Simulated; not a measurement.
**Equation of state of NaF**

```
CELL_PARAMETERS angstrom
0.00000 2.32330 2.32330
2.32330 0.00000 2.32330
2.32330 2.32330 0.00000
ATOMIC_POSITIONS crystal
Na 0.00000 0.00000 0.00000
F 0.50000 0.50000 0.50000
```

The cell is a measured one (Crystallography Open Database entry 9007459); the temperature and pressure of the measurement aren't taken into account, and nothing was relaxed.

Levels of theory: DFT, PBE, all-electron LAPW, scalar-relativistic; DFT, PBE, PAW with the program's default frozen-core files, scalar-relativistic.

For LAPW: a Γ-centred 10×10×10 k mesh, Fermi–Dirac smearing of 0.02 eV, basis error target 0.5 meV/atom, no spin polarisation. PAW takes a cutoff of 420 eV at this cell. The runs share mesh, smearing and spin set-up. Plane-wave (PAW) pressures include the program's estimate of the Pulay term.

The cell above is scaled evenly, with fractional coordinates and shape held.

| V/V(cell) | V (Å³/atom) | P, LAPW (GPa) | P, PAW (GPa) | gap on the k mesh, LAPW (eV) | free energy over the lowest listed, PAW (meV/atom) |
| --- | --- | --- | --- | --- | --- |
| 0.9405 | 11.794 | ? | ? | ? | ? |
| 0.9700 | 12.164 | 3.43 | 3.40 | 6.43 | 8.2 |
| 1.0000 | 12.541 | 1.72 | 1.70 | 6.27 | 2.2 |
| 1.0300 | 12.917 | 0.27 | 0.25 | 6.11 | 0.0 |
| 1.0600 | 13.293 | -0.97 | -0.99 | 5.97 | 0.9 |

Task: Fill in the row V/V(cell) = 0.9405.

Result: P, LAPW (GPa) = 5.40, P, PAW (GPa) = 5.37, gap on the k mesh, LAPW (eV) = 6.61, free energy over the lowest listed, PAW (meV/atom) = 18.2.

Task: What do Birch–Murnaghan fits to the pressures give?

Result: LAPW: V0 = 12.99 Å³/atom, B0 = 45 GPa, B0′ = 4.5; PAW: V0 = 12.99 Å³/atom, B0 = 45 GPa, B0′ = 4.5.

PAW's V0 lies -0.05 % from the all-electron value and its B0 0.1 %. Symmetry fixes shape and coordinates here, so this is the relaxed modulus.

Time and hardware: 10 timed runs behind this (inputs of 2 atoms) needed 2.4 to 11 s of wall time each (median 8 s), on one thread (processor not recorded). Launch command: `dft run input.yaml --threads 1 --pin off --max-ram 2048MiB --backend cpu --events-out ev --progress --plain --runs-dir out`. The program was a development build.
